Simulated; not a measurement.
YbAs:

```
CELL_PARAMETERS angstrom
0.00000 2.84900 2.84900
2.84900 0.00000 2.84900
2.84900 2.84900 0.00000
ATOMIC_POSITIONS crystal
Yb 0.00000 0.00000 0.00000
As 0.50000 0.50000 0.50000
```

| Quantity | Value |
| --- | --- |
| Program | unnamed code |
| Task | relaxation of cell and atoms |
| Functional | LDA |
| Potentials or basis | built-in PAW |
| Cutoff | 420 eV (not typed: the program's choice for these potentials) |
| k mesh | 8 × 8 × 8 |
| Occupations | fermi-dirac, width 0.05 eV |
| Spin | collinear spin, ferromagnetic start |
| Starting moments | [1.0, 0.0] μB |

At the start: volume 23.12 Å³/atom.

Question: Where does the relaxation end?

Answer: It ends after 5 steps and the volume is 22.23 Å³/atom (-3.9 %); space group Fm-3m (No. 225, to 0.05 Å); moment 0.00 μB per cell.

Step by step:
```tsv
step	energy change (eV)	largest force (eV/Å)	volume (Å³)
1	0.0000	0.0000	46.25
2	-0.0065	0.0000	43.15
3	-0.0153	0.0000	44.54
4	-0.0153	0.0000	44.46
5	-0.0151	0.0000	44.46
```

Final structure:
```yaml
crystal:
  lattice:
    - [0.00000, 2.81179, 2.81179]
    - [2.81179, 0.00000, 2.81179]
    - [2.81179, 2.81179, 0.00000]
  atoms:
    - { symbol: Yb, position: [0.00000, 0.00000, 0.00000] }
    - { symbol: As, position: [0.50000, 0.50000, 0.50000] }
```

Caveat: the plane-wave basis is chosen anew once the cell has moved, so the energies of steps on either side of that aren't comparable; without U or exact exchange the f levels are misplaced, which can close gaps and shift moments and volumes; the PAW data sets come from PBE, with cores solved anew for the run's functional, which leaves a small shift of forces and pressure; the starting moments weren't kept.

Timing: the LDA cell relaxation behind this (2 atoms in its input) took 13 s of wall time on 2 threads of Arm Neoverse V1, with a peak memory of 0.36 GiB. Launch command: `dft run input.yaml --threads 2 --pin off --max-ram 5632MiB --backend cpu --events-out ev --progress --plain --runs-dir out`. The host was shared, and the program was a development build.
